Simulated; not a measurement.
TlI (started from an entry of an open crystallographic database) (r2SCAN+rVV10 geometry), in the program:

```cif
data_structure
_symmetry_space_group_name_H-M 'P 1'
_symmetry_Int_Tables_number 1
_cell_length_a 4.1864
_cell_length_b 4.1864
_cell_length_c 4.1864
_cell_angle_alpha 90.000
_cell_angle_beta 90.000
_cell_angle_gamma 90.000
_cell_volume 73.37
loop_
_atom_site_label
_atom_site_type_symbol
_atom_site_fract_x
_atom_site_fract_y
_atom_site_fract_z
_atom_site_occupancy
Tl1 Tl 0.00000 0.00000 0.00000 1
I1 I 0.50000 0.50000 0.50000 1
```

G0W0@PBE with 402 empty bands, a screening cutoff of 180 eV and a 4×4×4 mesh (PAW, contour deformation) gives 2.551 eV over the mesh points, from a PBE gap of 1.646 eV; it sums over 417 bands with 389 plane waves in the screening and a wave cutoff of 420 eV. G0W0 here is at a finite number of bands, screening cutoff and k mesh, not at the basis limit. Calculated for a static, non-magnetic cell.

**Question.** Estimate the gap with starting point PBE0.

**Answer.** 3.064 eV (+0.513 eV), from a Kohn-Sham gap of 2.840 eV.

**Question.** Estimate the gap with starting point r2SCAN.

**Answer.** 2.797 eV (+0.246 eV), from a Kohn-Sham gap of 1.975 eV.

Spin-orbit coupling is left out; in compounds of Pb, Bi, Tl or Hg it can lower a gap by up to about 1 eV, split its edges or invert the bands.

The program warns that the k mesh is coarse for exact exchange in some of these runs, so their gaps aren't converged.

With a shallow d shell on the cation, G0W0 converges slowly in bands and cutoff, so these values are in doubt.

Timing: 3 timed runs behind this (inputs of 2 atoms) needed 9.9 to 24 s of wall time each, on one NVIDIA H100 GPU, with 2 threads of AMD EPYC 7R13 (Zen 3). The hosts were shared, and the program was a development build.
